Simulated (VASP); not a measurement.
NbAgO3:

```
Ag Nb O
1.0
     4.02399    0.00000    0.00000
     0.00000    4.02399    0.00000
     0.00000    0.00000    4.02399
Ag Nb O
1 1 3
Direct
  0.50000 0.50000 0.50000
  0.00000 0.00000 0.00000
  0.00000 0.00000 0.50000
  0.00000 0.50000 0.00000
  0.50000 0.00000 0.00000
```

The cell comes from a database or a generator and needn't be the stable form of this composition.

Base run:

- Program: VASP 6.6.1
- Functional: HSE06
- Potentials or basis: VASP PAW PBE potentials, release 64 (Ag, Nb_sv, O)
- Cutoff: 520 eV
- k mesh: 4 × 4 × 4
- Occupations: gaussian, width 0.02 eV
- Spin: no spin polarisation

Its results: band gap on the k mesh 2.60 eV, indirect (least direct gap 2.92 eV); pressure -10.9 GPa.

Problem. The run is repeated on the same cell with these changes: functional from HSE06 to HSE03. What comes out?

Solution. Band gap on the k mesh 2.35 eV, indirect (least direct gap 2.68 eV); pressure -10.5 GPa.

Caveats: the PAW data sets were made with another functional, which shifts forces and pressure a little.

Wall-clock times with 5 atoms in the input: HSE06 band structure, 11 min; HSE03 band structure, 12 min. They ran on 4 MPI ranks of Intel Xeon 6975P-C (Granite Rapids). Launch command: `mpirun -np 4 vasp_std > vasp.out`. Each time covers all that its run computed. The hosts were shared, so the times are rough.
